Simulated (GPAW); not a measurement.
The system is CdSe (Cadmoselite).

```
CELL_PARAMETERS angstrom
4.30000 0.00000 0.00000
-2.15000 3.72391 0.00000
0.00000 0.00000 7.02000
ATOMIC_POSITIONS crystal
Cd 0.66667 0.33333 0.50000
Cd 0.33333 0.66667 0.00000
Se 0.66667 0.33333 0.88500
Se 0.33333 0.66667 0.38500
```

```yaml
Program: GPAW 26.7.0
Task: relaxation of cell and atoms
Functional: RPBE
Dispersion: D3
Potentials_or_basis: the program's PAW data sets (release 1.2.1) made for this functional
Cutoff: 600 eV
Basis: pw
k_mesh: 5 × 5 × 3
Occupations: fermi-dirac, width 0.05 eV
Spin: no spin polarisation
```

At the start: pressure 1.7 GPa; volume 28.10 Å³/atom.

Q: How do energy, volume and symmetry change on relaxing?

A: Over 6 steps the energy falls by 9.1 meV/atom and the volume is 29.05 Å³/atom (+3.4 %); space group P6_3mc (No. 186, to 0.05 Å).

The path:
| step | energy change (eV) | largest force (eV/Å) | pressure (GPa) | volume (Å³) |
| --- | --- | --- | --- | --- |
| 1 | 0.0000 | 0.2595 | 1.66 | 112.41 |
| 2 | -0.0085 | 0.2215 | 1.47 | 112.76 |
| 3 | -0.0345 | 0.0364 | 0.41 | 115.11 |
| 4 | -0.0348 | 0.0378 | 0.35 | 115.28 |
| 5 | -0.0361 | 0.0209 | 0.03 | 116.09 |
| 6 | -0.0362 | 0.0062 | -0.01 | 116.20 |

Final structure:
```
Cd Se
1.0
     4.36169    0.00000    0.00000
    -2.18084    3.77733    0.00000
     0.00000    0.00000    7.05278
Cd Se
2 2
Direct
  0.66667 0.33333 0.50350
  0.33333 0.66667 0.00349
  0.66667 0.33333 0.88149
  0.33333 0.66667 0.38149
```

Caveat: the real-space grid changes only in steps as the cell moves.

The RPBE+D3 cell relaxation behind this (4 atoms in its input) took 86 s of wall time on one thread of Intel Xeon Platinum 8488C (Sapphire Rapids). The host was shared with other jobs, which can slow a run.
